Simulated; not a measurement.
**How much do the gradients of CaWO₄ depend on the method?**

Cell: a COD entry (listed for 2.0 GPa) whose atoms were relaxed with PBE, the cell held.

Space group I4_1/a:1 (No. 88); a = 5.1936, c = 11.2550 Å.

| site | Wyckoff | site symmetry | x | y | z |
| --- | --- | --- | --- | --- | --- |
| Ca | 4a | -4.. | 0.0000 | 0.5000 | 0.2500 |
| W | 4b | -4.. | 0.5000 | 0.0000 | 0.2500 |
| O | 16f | 1 | 0.6580 | 0.7570 | 0.3371 |

One atom of each set is listed; the run and its k-mesh use a cell of 12 atoms with edges of 6.72, 6.72, 6.72 Å.

First run. The numbers come from a DFT calculation (PBE, plane waves and PAW, scalar-relativistic, 420 eV cutoff, Γ-centred 6×6×6 k-points, Fermi–Dirac smearing 0.02 eV).

```
site  V_zz (10²¹ V/m²)     η
  Ca             -1.22  0.00
   W             15.04  0.00
   O              2.26  0.47
```

Second run. The same atoms and settings, except that the functional is r2SCAN and the cutoff is 500 eV.

Task: Given the first result, estimate the second.

Result: 

| site | V_zz | η | change of V_zz |
| --- | --- | --- | --- |
| Ca | -1.25 | 0.00 | -0.03 |
| W | 15.18 | 0.00 | +0.14 |
| O | 2.53 | 0.43 | +0.27 |

The largest change of V_zz is on O, from 2.26 to 2.53. In per cent, |V_zz| changes by +2 on Ca, +1 on W, +12 on O (all sites that start above 0.5).

Without spin–orbit coupling the gradients at and beside W can be off by some per cent, at some sites by more.
For the first run: At this cell the PBE pressure is 6 GPa, so with PBE the cell would grow if it were relaxed.
For the second run: The largest force is 0.5 eV/Å, so the atoms aren't at the calculated equilibrium and relaxing them would move these values.

Time and hardware: of two timed runs behind this (inputs of 12 atoms), the shorter needed 52 s of wall time and the longer 66 s, on one thread of Arm Neoverse V2. Launch command: `dft run input.yaml --threads 1 --pin off --max-ram 2560MiB --backend cpu --events-out ev --progress --plain --runs-dir out`. The hosts were shared with other jobs. The program was a development build.
